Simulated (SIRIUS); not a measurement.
# TaRu (P1) in SIRIUS: convergence with gk cutoff, part 2 of 3

SIRIUS 7.12.0. The steps go on from the part before.

## Step 6: With gk cutoff 3.41 1/bohr

File sirius.json:

```json
{
  "control": {
    "processing_unit": "cpu",
    "std_evp_solver_name": "lapack",
    "gen_evp_solver_name": "lapack",
    "verbosity": 2,
    "print_forces": true,
    "ortho_rf": true,
    "use_second_variation": true,
    "rmt_max": 3.0,
    "num_bands_to_print": 24,
    "save_wf": true
  },
  "parameters": {
    "electronic_structure_method": "full_potential_lapwlo",
    "xc_functionals": ["XC_GGA_X_PBE", "XC_GGA_C_PBE"],
    "core_relativity": "dirac",
    "valence_relativity": "iora",
    "num_fv_states": 33,
    "smearing": "fermi_dirac",
    "smearing_width": 0.0018374661,
    "pw_cutoff": 20,
    "gk_cutoff": 3.41,
    "lmax_apw": 10,
    "lmax_rho": 8,
    "lmax_pot": 8,
    "num_mag_dims": 0,
    "auto_rmt": 0,
    "ngridk": [8, 8, 8],
    "shiftk": [0, 0, 0],
    "num_dft_iter": 80,
    "energy_tol": 1e-07,
    "density_tol": 1e-05,
    "use_symmetry": true
  },
  "settings": {"tol_ne": 1e-10},
  "iterative_solver": {"type": "exact"},
  "mixer": {"type": "anderson", "beta": 0.5, "max_history": 8},
  "unit_cell": {
    "lattice_vectors": [[6.0225571592, 0.0, 0.0], [0.0, 6.0225571592, 0.0], [0.0, 0.0, 6.0225571592]],
    "atom_types": ["Ru", "Ta"],
    "atom_files": {"Ru": "Ru.json", "Ta": "Ta.json"},
    "atoms": {"Ru": [[-0.002346, -0.016601, 0.006169]], "Ta": [[0.484248, 0.499521, 0.50697]]}
  }
}
```

File Ru.json:

```json
{
  "name": "ruthenium",
  "symbol": "Ru",
  "number": 44,
  "mass": 101.07,
  "rmin": 1e-06,
  "rmt": 2.46,
  "nrmt": 800,
  "rinf": 16.17,
  "core": "1s2s2p3s3p3d",
  "valence": [
    {"basis": [{"enu": 0.23, "dme": 0, "n": 0, "auto": 0}, {"enu": 0.23, "dme": 1, "n": 0, "auto": 0}]},
    {"l": 0, "n": 1, "basis": [{"enu": 0.33, "dme": 0, "n": 0, "auto": 0}]},
    {"l": 1, "n": 2, "basis": [{"enu": 0.33, "dme": 0, "n": 0, "auto": 0}]},
    {"l": 2, "n": 3, "basis": [{"enu": 0.33, "dme": 0, "n": 0, "auto": 0}]},
    {"l": 3, "n": 4, "basis": [{"enu": 0.33, "dme": 0, "n": 0, "auto": 0}]}
  ],
  "lo": [
    {"l": 0, "basis": [{"enu": 0.33, "dme": 0, "n": 0, "auto": 0}, {"enu": 0.33, "dme": 1, "n": 0, "auto": 0}]},
    {
      "l": 0,
      "basis": [{"enu": -2.3055, "dme": 0, "n": 4, "auto": 1}, {"enu": -2.3055, "dme": 1, "n": 4, "auto": 1}]
    },
    {
      "l": 0,
      "basis": [{"enu": -2.3055, "dme": 1, "n": 4, "auto": 1}, {"enu": 0.33, "dme": 0, "n": 0, "auto": 0}]
    },
    {"l": 0, "basis": [{"enu": 0.33, "dme": 0, "n": 0, "auto": 0}, {"enu": 2.9739, "dme": 0, "n": 0, "auto": 0}]},
    {"l": 1, "basis": [{"enu": 0.33, "dme": 0, "n": 0, "auto": 0}, {"enu": 0.33, "dme": 1, "n": 0, "auto": 0}]},
    {
      "l": 1,
      "basis": [{"enu": -1.2122, "dme": 0, "n": 4, "auto": 1}, {"enu": -1.2122, "dme": 1, "n": 4, "auto": 1}]
    },
    {
      "l": 1,
      "basis": [{"enu": -1.2122, "dme": 1, "n": 4, "auto": 1}, {"enu": 0.33, "dme": 0, "n": 0, "auto": 0}]
    },
    {"l": 1, "basis": [{"enu": 0.33, "dme": 0, "n": 0, "auto": 0}, {"enu": 3.3705, "dme": 0, "n": 0, "auto": 0}]},
    {"l": 2, "basis": [{"enu": 0.33, "dme": 0, "n": 0, "auto": 0}, {"enu": 0.33, "dme": 1, "n": 0, "auto": 0}]},
    {"l": 2, "basis": [{"enu": 0.33, "dme": 1, "n": 0, "auto": 0}, {"enu": 0.33, "dme": 2, "n": 0, "auto": 0}]},
    {"l": 2, "basis": [{"enu": 0.33, "dme": 0, "n": 0, "auto": 0}, {"enu": 2.9078, "dme": 0, "n": 0, "auto": 0}]},
    {"l": 3, "basis": [{"enu": 0.33, "dme": 0, "n": 0, "auto": 0}, {"enu": 0.33, "dme": 1, "n": 0, "auto": 0}]},
    {"l": 3, "basis": [{"enu": 0.33, "dme": 0, "n": 0, "auto": 0}, {"enu": 3.2053, "dme": 0, "n": 0, "auto": 0}]}
  ],
  "free_atom": [... radial grid and density of the free atom, the start of the SCF ...]
}
```

File Ta.json:

```json
{
  "name": "tantalum",
  "symbol": "Ta",
  "number": 73,
  "mass": 180.94788,
  "rmin": 1e-06,
  "rmt": 2.56,
  "nrmt": 800,
  "rinf": 15.8,
  "core": "1s2s2p3s3p3d4s4p4d",
  "valence": [
    {"basis": [{"enu": 0.23, "dme": 0, "n": 0, "auto": 0}, {"enu": 0.23, "dme": 1, "n": 0, "auto": 0}]},
    {"l": 0, "n": 1, "basis": [{"enu": 0.33, "dme": 0, "n": 0, "auto": 0}]},
    {"l": 1, "n": 2, "basis": [{"enu": 0.33, "dme": 0, "n": 0, "auto": 0}]},
    {"l": 2, "n": 3, "basis": [{"enu": 0.33, "dme": 0, "n": 0, "auto": 0}]},
    {"l": 3, "n": 4, "basis": [{"enu": 0.33, "dme": 0, "n": 0, "auto": 0}]},
    {"l": 4, "n": 5, "basis": [{"enu": 0.33, "dme": 0, "n": 0, "auto": 0}]}
  ],
  "lo": [
    {"l": 0, "basis": [{"enu": 0.33, "dme": 0, "n": 0, "auto": 0}, {"enu": 0.33, "dme": 1, "n": 0, "auto": 0}]},
    {
      "l": 0,
      "basis": [{"enu": -2.2072, "dme": 0, "n": 5, "auto": 1}, {"enu": -2.2072, "dme": 1, "n": 5, "auto": 1}]
    },
    {
      "l": 0,
      "basis": [{"enu": -2.2072, "dme": 1, "n": 5, "auto": 1}, {"enu": 0.33, "dme": 0, "n": 0, "auto": 0}]
    },
    {"l": 0, "basis": [{"enu": 0.33, "dme": 0, "n": 0, "auto": 0}, {"enu": 2.7714, "dme": 0, "n": 0, "auto": 0}]},
    {"l": 1, "basis": [{"enu": 0.33, "dme": 0, "n": 0, "auto": 0}, {"enu": 0.33, "dme": 1, "n": 0, "auto": 0}]},
    {
      "l": 1,
      "basis": [{"enu": -0.9803, "dme": 0, "n": 5, "auto": 1}, {"enu": -0.9803, "dme": 1, "n": 5, "auto": 1}]
    },
    {
      "l": 1,
      "basis": [{"enu": -0.9803, "dme": 1, "n": 5, "auto": 1}, {"enu": 0.33, "dme": 0, "n": 0, "auto": 0}]
    },
    {"l": 1, "basis": [{"enu": 0.33, "dme": 0, "n": 0, "auto": 0}, {"enu": 3.1376, "dme": 0, "n": 0, "auto": 0}]},
    {"l": 2, "basis": [{"enu": 0.33, "dme": 0, "n": 0, "auto": 0}, {"enu": 0.33, "dme": 1, "n": 0, "auto": 0}]},
    {"l": 2, "basis": [{"enu": 0.33, "dme": 1, "n": 0, "auto": 0}, {"enu": 0.33, "dme": 2, "n": 0, "auto": 0}]},
    {"l": 2, "basis": [{"enu": 0.33, "dme": 0, "n": 0, "auto": 0}, {"enu": 2.7104, "dme": 0, "n": 0, "auto": 0}]},
    {"l": 3, "basis": [{"enu": 0.33, "dme": 0, "n": 0, "auto": 0}, {"enu": 0.33, "dme": 1, "n": 0, "auto": 0}]},
    {
      "l": 3,
      "basis": [{"enu": -0.4547, "dme": 0, "n": 4, "auto": 1}, {"enu": -0.4547, "dme": 1, "n": 4, "auto": 1}]
    },
    {
      "l": 3,
      "basis": [{"enu": -0.4547, "dme": 1, "n": 4, "auto": 1}, {"enu": 0.33, "dme": 0, "n": 0, "auto": 0}]
    },
    {"l": 3, "basis": [{"enu": 0.33, "dme": 0, "n": 0, "auto": 0}, {"enu": 3.87, "dme": 0, "n": 0, "auto": 0}]},
    {"l": 4, "basis": [{"enu": 0.33, "dme": 0, "n": 0, "auto": 0}, {"enu": 0.33, "dme": 1, "n": 0, "auto": 0}]},
    {"l": 4, "basis": [{"enu": 0.33, "dme": 0, "n": 0, "auto": 0}, {"enu": 3.2597, "dme": 0, "n": 0, "auto": 0}]}
  ],
  "free_atom": [... radial grid and density of the free atom, the start of the SCF ...]
}
```

File sirius_start.json:

```json
{
  "control": {
    "processing_unit": "cpu",
    "std_evp_solver_name": "lapack",
    "gen_evp_solver_name": "lapack",
    "verbosity": 1,
    "print_forces": false,
    "ortho_rf": true,
    "use_second_variation": true,
    "rmt_max": 3.0,
    "num_bands_to_print": 24,
    "save_wf": false
  },
  "parameters": {
    "electronic_structure_method": "full_potential_lapwlo",
    "xc_functionals": ["XC_LDA_X", "XC_LDA_C_PW"],
    "core_relativity": "dirac",
    "valence_relativity": "iora",
    "num_fv_states": 33,
    "smearing": "fermi_dirac",
    "smearing_width": 0.0055123983,
    "pw_cutoff": 20,
    "gk_cutoff": 2.73,
    "lmax_apw": 10,
    "lmax_rho": 8,
    "lmax_pot": 8,
    "num_mag_dims": 0,
    "auto_rmt": 0,
    "ngridk": [3, 3, 3],
    "shiftk": [0, 0, 0],
    "num_dft_iter": 30,
    "energy_tol": 0.01,
    "density_tol": 0.05,
    "use_symmetry": true
  },
  "settings": {"tol_ne": 1e-10},
  "iterative_solver": {"type": "exact"},
  "mixer": {"type": "anderson", "beta": 0.5, "max_history": 8},
  "unit_cell": {
    "lattice_vectors": [[6.0225571592, 0.0, 0.0], [0.0, 6.0225571592, 0.0], [0.0, 0.0, 6.0225571592]],
    "atom_types": ["Ru", "Ta"],
    "atom_files": {"Ru": "Ru.json", "Ta": "Ta.json"},
    "atoms": {"Ru": [[-0.002346, -0.016601, 0.006169]], "Ta": [[0.484248, 0.499521, 0.50697]]}
  }
}
```

Potentials or basis: all-electron FP-LAPW, apw+lo standard.

Command:

```
OMP_NUM_THREADS=1 sirius.scf --input=sirius_start.json --output=start.json
OMP_NUM_THREADS=1 sirius.scf --input=sirius.json --output=output.json --task=1
```

It took 4.3 min on 1 thread of Arm Neoverse V1, shared host; peak memory 0.94 GiB.

Results:

| Quantity | Value |
| --- | --- |
| Free energy | -548527.0507 eV |
| Largest force | 0.267 eV/Å |
| Band gap on the k mesh | none (metal or under the smearing width) |
| All electrons inside the program's atomic spheres | Ta 70.96; Ru 42.65 (radii Ru 2.46, Ta 2.56 bohr) |

## Step 7: With gk cutoff 3.77 1/bohr

Edit sirius.json of step 6 so:

```diff
@@ -22,4 +22,4 @@
     "pw_cutoff": 20,
-    "gk_cutoff": 3.41,
-    "lmax_apw": 10,
+    "gk_cutoff": 3.77,
+    "lmax_apw": 11,
     "lmax_rho": 8,
```

File Ru.json:

```json
{
  "name": "ruthenium",
  "symbol": "Ru",
  "number": 44,
  "mass": 101.07,
  "rmin": 1e-06,
  "rmt": 2.46,
  "nrmt": 800,
  "rinf": 16.17,
  "core": "1s2s2p3s3p3d",
  "valence": [
    {"basis": [{"enu": 0.24, "dme": 0, "n": 0, "auto": 0}, {"enu": 0.24, "dme": 1, "n": 0, "auto": 0}]},
    {"l": 0, "n": 1, "basis": [{"enu": 0.34, "dme": 0, "n": 0, "auto": 0}]},
    {"l": 1, "n": 2, "basis": [{"enu": 0.34, "dme": 0, "n": 0, "auto": 0}]},
    {"l": 2, "n": 3, "basis": [{"enu": 0.34, "dme": 0, "n": 0, "auto": 0}]},
    {"l": 3, "n": 4, "basis": [{"enu": 0.34, "dme": 0, "n": 0, "auto": 0}]}
  ],
  "lo": [
    {"l": 0, "basis": [{"enu": 0.34, "dme": 0, "n": 0, "auto": 0}, {"enu": 0.34, "dme": 1, "n": 0, "auto": 0}]},
    {
      "l": 0,
      "basis": [{"enu": -2.2955, "dme": 0, "n": 4, "auto": 1}, {"enu": -2.2955, "dme": 1, "n": 4, "auto": 1}]
    },
    {
      "l": 0,
      "basis": [{"enu": -2.2955, "dme": 1, "n": 4, "auto": 1}, {"enu": 0.34, "dme": 0, "n": 0, "auto": 0}]
    },
    {"l": 0, "basis": [{"enu": 0.34, "dme": 0, "n": 0, "auto": 0}, {"enu": 2.9839, "dme": 0, "n": 0, "auto": 0}]},
    {"l": 1, "basis": [{"enu": 0.34, "dme": 0, "n": 0, "auto": 0}, {"enu": 0.34, "dme": 1, "n": 0, "auto": 0}]},
    {
      "l": 1,
      "basis": [{"enu": -1.2022, "dme": 0, "n": 4, "auto": 1}, {"enu": -1.2022, "dme": 1, "n": 4, "auto": 1}]
    },
    {
      "l": 1,
      "basis": [{"enu": -1.2022, "dme": 1, "n": 4, "auto": 1}, {"enu": 0.34, "dme": 0, "n": 0, "auto": 0}]
    },
    {"l": 1, "basis": [{"enu": 0.34, "dme": 0, "n": 0, "auto": 0}, {"enu": 3.3805, "dme": 0, "n": 0, "auto": 0}]},
    {"l": 2, "basis": [{"enu": 0.34, "dme": 0, "n": 0, "auto": 0}, {"enu": 0.34, "dme": 1, "n": 0, "auto": 0}]},
    {"l": 2, "basis": [{"enu": 0.34, "dme": 1, "n": 0, "auto": 0}, {"enu": 0.34, "dme": 2, "n": 0, "auto": 0}]},
    {"l": 2, "basis": [{"enu": 0.34, "dme": 0, "n": 0, "auto": 0}, {"enu": 2.9178, "dme": 0, "n": 0, "auto": 0}]},
    {"l": 3, "basis": [{"enu": 0.34, "dme": 0, "n": 0, "auto": 0}, {"enu": 0.34, "dme": 1, "n": 0, "auto": 0}]},
    {"l": 3, "basis": [{"enu": 0.34, "dme": 0, "n": 0, "auto": 0}, {"enu": 3.2153, "dme": 0, "n": 0, "auto": 0}]}
  ],
  "free_atom": [... radial grid and density of the free atom, the start of the SCF ...]
}
```

File Ta.json:

```json
{
  "name": "tantalum",
  "symbol": "Ta",
  "number": 73,
  "mass": 180.94788,
  "rmin": 1e-06,
  "rmt": 2.56,
  "nrmt": 800,
  "rinf": 15.8,
  "core": "1s2s2p3s3p3d4s4p4d",
  "valence": [
    {"basis": [{"enu": 0.24, "dme": 0, "n": 0, "auto": 0}, {"enu": 0.24, "dme": 1, "n": 0, "auto": 0}]},
    {"l": 0, "n": 1, "basis": [{"enu": 0.34, "dme": 0, "n": 0, "auto": 0}]},
    {"l": 1, "n": 2, "basis": [{"enu": 0.34, "dme": 0, "n": 0, "auto": 0}]},
    {"l": 2, "n": 3, "basis": [{"enu": 0.34, "dme": 0, "n": 0, "auto": 0}]},
    {"l": 3, "n": 4, "basis": [{"enu": 0.34, "dme": 0, "n": 0, "auto": 0}]},
    {"l": 4, "n": 5, "basis": [{"enu": 0.34, "dme": 0, "n": 0, "auto": 0}]}
  ],
  "lo": [
    {"l": 0, "basis": [{"enu": 0.34, "dme": 0, "n": 0, "auto": 0}, {"enu": 0.34, "dme": 1, "n": 0, "auto": 0}]},
    {
      "l": 0,
      "basis": [{"enu": -2.1972, "dme": 0, "n": 5, "auto": 1}, {"enu": -2.1972, "dme": 1, "n": 5, "auto": 1}]
    },
    {
      "l": 0,
      "basis": [{"enu": -2.1972, "dme": 1, "n": 5, "auto": 1}, {"enu": 0.34, "dme": 0, "n": 0, "auto": 0}]
    },
    {"l": 0, "basis": [{"enu": 0.34, "dme": 0, "n": 0, "auto": 0}, {"enu": 2.7814, "dme": 0, "n": 0, "auto": 0}]},
    {"l": 1, "basis": [{"enu": 0.34, "dme": 0, "n": 0, "auto": 0}, {"enu": 0.34, "dme": 1, "n": 0, "auto": 0}]},
    {
      "l": 1,
      "basis": [{"enu": -0.9703, "dme": 0, "n": 5, "auto": 1}, {"enu": -0.9703, "dme": 1, "n": 5, "auto": 1}]
    },
    {
      "l": 1,
      "basis": [{"enu": -0.9703, "dme": 1, "n": 5, "auto": 1}, {"enu": 0.34, "dme": 0, "n": 0, "auto": 0}]
    },
    {"l": 1, "basis": [{"enu": 0.34, "dme": 0, "n": 0, "auto": 0}, {"enu": 3.1476, "dme": 0, "n": 0, "auto": 0}]},
    {"l": 2, "basis": [{"enu": 0.34, "dme": 0, "n": 0, "auto": 0}, {"enu": 0.34, "dme": 1, "n": 0, "auto": 0}]},
    {"l": 2, "basis": [{"enu": 0.34, "dme": 1, "n": 0, "auto": 0}, {"enu": 0.34, "dme": 2, "n": 0, "auto": 0}]},
    {"l": 2, "basis": [{"enu": 0.34, "dme": 0, "n": 0, "auto": 0}, {"enu": 2.7204, "dme": 0, "n": 0, "auto": 0}]},
    {"l": 3, "basis": [{"enu": 0.34, "dme": 0, "n": 0, "auto": 0}, {"enu": 0.34, "dme": 1, "n": 0, "auto": 0}]},
    {
      "l": 3,
      "basis": [{"enu": -0.4447, "dme": 0, "n": 4, "auto": 1}, {"enu": -0.4447, "dme": 1, "n": 4, "auto": 1}]
    },
    {
      "l": 3,
      "basis": [{"enu": -0.4447, "dme": 1, "n": 4, "auto": 1}, {"enu": 0.34, "dme": 0, "n": 0, "auto": 0}]
    },
    {"l": 3, "basis": [{"enu": 0.34, "dme": 0, "n": 0, "auto": 0}, {"enu": 3.88, "dme": 0, "n": 0, "auto": 0}]},
    {"l": 4, "basis": [{"enu": 0.34, "dme": 0, "n": 0, "auto": 0}, {"enu": 0.34, "dme": 1, "n": 0, "auto": 0}]},
    {"l": 4, "basis": [{"enu": 0.34, "dme": 0, "n": 0, "auto": 0}, {"enu": 3.2697, "dme": 0, "n": 0, "auto": 0}]}
  ],
  "free_atom": [... radial grid and density of the free atom, the start of the SCF ...]
}
```

Edit sirius_start.json of step 6 so:

```diff
@@ -22,4 +22,4 @@
     "pw_cutoff": 20,
-    "gk_cutoff": 2.73,
-    "lmax_apw": 10,
+    "gk_cutoff": 2.88,
+    "lmax_apw": 11,
     "lmax_rho": 8,
```

Command:

```
OMP_NUM_THREADS=1 sirius.scf --input=sirius_start.json --output=start.json
OMP_NUM_THREADS=1 sirius.scf --input=sirius.json --output=output.json --task=1
```

Wall time 6.4 min (1 thread of Arm Neoverse V1, shared host); peak memory 1.2 GiB.

It converged, with:

| Quantity | Value |
| --- | --- |
| Free energy | -548527.0996 eV |
| Largest force | 0.264 eV/Å |
| Band gap on the k mesh | none (metal or under the smearing width) |
| All electrons inside the program's atomic spheres | Ta 70.96; Ru 42.66 (radii Ru 2.46, Ta 2.56 bohr) |

[end of part 2 of 3]
